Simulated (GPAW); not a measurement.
A run of GPAW 26.7.0:

File run.py:

```python
from ase import Atoms
from ase.eos import EquationOfState
from ase.io import Trajectory
from ase.units import GPa
from gpaw import GPAW, PW, setup_paths

setup_paths.insert(0, '.')

atoms = Atoms(['Ta', 'Ru'],
              cell=[[1.654122, -2.341613, 0.0],
                    [1.654122, 2.341613, 0.0],
                    [0.0, 0.0, 4.162423]],
              scaled_positions=[[0.5, 0.5, 0.5],
                                [0.0, 0.0, 0.0]],
              pbc=True)

traj = Trajectory('eos.traj', 'w')
volumes, energies = [], []
for x in [0.94, 0.96, 0.98, 1.0, 1.02, 1.04, 1.06]:
    a = atoms.copy()
    a.set_cell(atoms.cell * x**(1 / 3), scale_atoms=True)
    calc = GPAW(mode=PW(600),
                xc='PBEsol',
                kpts={'size': (10, 10, 7), 'gamma': True},
                occupations={'name': 'fermi-dirac', 'width': 0.05},
                nbands=28,
                convergence={'density': 1e-05, 'energy': 1e-05},
                maxiter=150,
                txt=f'eos-{x:.2f}.txt')
    a.calc = calc
    energies.append(a.get_potential_energy(force_consistent=True))
    volumes.append(a.get_volume())
    p = -a.get_stress()[:3].mean() / GPa
    calc.write(f'eos-{x:.2f}.gpw')
    traj.write(a)
    print(f'{x:.2f} {volumes[-1]:10.4f} A^3 {energies[-1]:14.6f} eV {p:9.3f} GPa', flush=True)

v0, e0, B = EquationOfState(volumes, energies, eos='birchmurnaghan').fit()
print(f'V0 = {v0:.4f} A^3, E0 = {e0:.6f} eV, B0 = {B / GPa:.2f} GPa')
```

Potentials or basis: PAW data sets generated in the run's folder for this functional, pw.

Run with:

```console
$ gpaw-setup -f PBEsol Ru Ta
$ OMP_NUM_THREADS=1 python run.py
```

Hardware: 1 thread of Arm Neoverse V1, on a shared host.

**Question.** How long does it take, and how much memory?

**Answer.** Wall time 9 min on 1 thread of Arm Neoverse V1 (shared host), peak memory 0.37 GiB. Counts: scf iterations 77, plane waves 1032, bands 28, k points 124.
